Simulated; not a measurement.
# LaRuSi (LaSiRu-type): equation of state

The task here is to estimate one member of a computed series from the others.

Program: an electronic-structure code. Level of theory: DFT PBE, scalar-relativistic, plane waves, PAW. These are calculated values, not measurements.

## The system as given

Symmetry: P4/nmm, No. 129, tetragonal system. The conventional cell has a = 4.253 Å, b = 4.253 Å, c = 7.181 Å, α = 90.00°, β = 90.00°, γ = 90.00°. Around La (site symmetry 4mm) lie 4 Ru at 3.11 Å and 5 Si at 3.20 to 3.46 Å. Around Si (site symmetry 4mm) lie 4 Ru at 2.44 Å and 5 La at 3.20 to 3.46 Å. Ru (site symmetry -4m2) has 4 Si at 2.44 Å as nearest neighbours.

Structure file:

```
CELL_PARAMETERS angstrom
4.25306 0.00000 0.00000
0.00000 4.25306 0.00000
0.00000 0.00000 7.18102
ATOMIC_POSITIONS crystal
La 0.50000 0.00000 0.68393
La 0.00000 0.50000 0.31607
Si 0.50000 0.00000 0.16540
Si 0.00000 0.50000 0.83460
Ru 0.00000 0.00000 0.00000
Ru 0.50000 0.50000 0.00000
```

This cell comes from an earlier session at PBE: 21.649 Å³/atom at -0.01 GPa, on a 8×8×4 mesh.

Volume factors to run: 0.980, 1.020, 0.960, 1.040, 1.070, 1.100, 0.945.

Set-up of the first run:

Input file input.yaml:

```yaml
crystal:
  lattice:
    - [4.2245116529, 0.0, 0.0]
    - [0.0, 4.2245116529, 0.0]
    - [0.0, 0.0, 7.1328264817]
  atoms:
    - { symbol: La, position: [0.5, 0.0, 0.6839251089] }
    - { symbol: La, position: [0.0, 0.5, 0.3160748911] }
    - { symbol: Si, position: [0.5, 0.0, 0.1654047687] }
    - { symbol: Si, position: [0.0, 0.5, 0.8345952313] }
    - { symbol: Ru, position: [0.0, 0.0, 0.0] }
    - { symbol: Ru, position: [0.5, 0.5, 0.0] }
basis:
  ecutwfc: 420
  ecutrho_ratio: 4
kpoints:
  mp_grid: { grid: [8, 8, 4] }
hamiltonian:
  xc: pbe
scf:
  occupations: { method: gaussian, width: 0.05 }
output:
  forces: true
  stress: true
  eigenvalues: true
relax:
  f_tol: 0.01
  max_steps: 40
  cell: { stress_tol: 0.1, fix: [volume] }
```

Run with:

```sh
$ dft run input.yaml --threads 4 --pin off --max-ram 8192MiB --backend cpu --events-out ev --progress --plain --runs-dir out
```

Among the steps run: At 0.980 of the relaxed volume; Volume × 1.020; Scaling the volume by 0.960; At 1.040 of the relaxed volume; Volume × 1.070; At 1.100 of the relaxed volume; Volume × 0.945.

One of the session's tables, all rows but one given; the rest of the session is left out.

It belongs to the step «Energy and pressure against volume». 

| volume (Å³/atom) | energy (meV/atom) | pressure (GPa) |
| --- | --- | --- |
| 20.458 | 15.12 | 4.34 |
| 20.783 | 7.70 | 3.00 |
| 21.216 | 1.82 | 1.38 |
| 21.649 | 0.00 | -0.01 |
| 22.082 | 1.54 | -1.11 |
| 22.515 | ? | ? |
| 23.164 | 15.25 | -2.63 |
| 23.814 | 26.75 | -3.03 |

Q: Estimate the row for volume (Å³/atom) = 22.515 from the others.

Worked estimate for «energy (meV/atom)». A straight line through the neighbours (22.082, 1.54) and (23.164, 15.25) gives 1.54 + (15.25 − 1.54) × (22.515 − 22.082) / (23.164 − 22.082) = 7.03; a parabola fitted to 4 rows on both sides gives 6.07.

The run gave: energy (meV/atom): 5.74; pressure (GPa): -1.93. In «energy (meV/atom)» the line misses by +1.29 and the parabola by +0.33.

Wall-clock times with 6 atoms in the input, where recorded: PBE fixed-volume relaxation (7 runs), 23 to 34 s each; PBE single point, 33 s. They ran on 4 threads of Arm Neoverse V1. Each time covers all that its run computed. The hosts were shared, and the program was a development build.
